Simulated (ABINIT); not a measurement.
HBr:

```xyz
2
Lattice="3.3538 0.0000 0.0000 1.6769 4.0388 0.0000 1.6769 0.0000 4.2544" Properties=species:S:1:pos:R:3 pbc="T T T"
Br    5.0400    4.0278    4.2065
H     1.7244    0.0051    4.2396
```

The cell comes from a database or a generator and needn't be the stable form of this composition.

* Program: ABINIT 10.8.3 (patched build)
* Task: single point
* Functional: PBE
* Potentials or basis: JTH PAW PBE v2.0
* Cutoff: 680 eV
* k mesh: 9 × 7 × 6
* Occupations: fermi-dirac, width 0.05 eV
* Spin: no spin polarisation

On this cell: pressure 0.4 GPa; largest force 0.687 eV/Å; band gap on the k mesh 1.53 eV, indirect (least direct gap 1.88 eV).

The same run follows on a disturbed copy (atoms moved at random, drawn with an rms of 0.05 Å):

```
CELL_PARAMETERS angstrom
3.35378 0.00000 0.00000
1.67689 4.03881 0.00000
1.67689 0.00000 4.25440
ATOMIC_POSITIONS crystal
Br 0.51131 0.99638 0.98594
H 0.01298 0.99536 0.99388
```

**Question.** What does the disturbed cell give?

**Answer.** The energy moves by +5.5 meV/atom; pressure 0.3 GPa; largest force 0.347 eV/Å; band gap on the k mesh 1.46 eV, indirect (least direct gap 1.82 eV).

Forces on the atoms (eV/Å):
```
Br  -0.326  0.015 -0.119
H    0.326 -0.015  0.119
```

Stress tensor (GPa, compression positive):
```
0.57 0.00 0.03
0.00 0.23 0.00
0.03 0.00 0.10
```

Caveats: an odd mesh through Γ misses points on the zone boundary, where band edges often lie; the atomic spheres overlap.

Run times: of two timed runs behind this (PBE single point; inputs of 2 atoms), the shorter took 99 s of wall time and the longer 1.8 min, on one thread of Intel Xeon Platinum 8259CL (Skylake/Cascade Lake). Launch command: `abinit run.abi > log 2>&1`. The hosts were shared, so the times are rough.
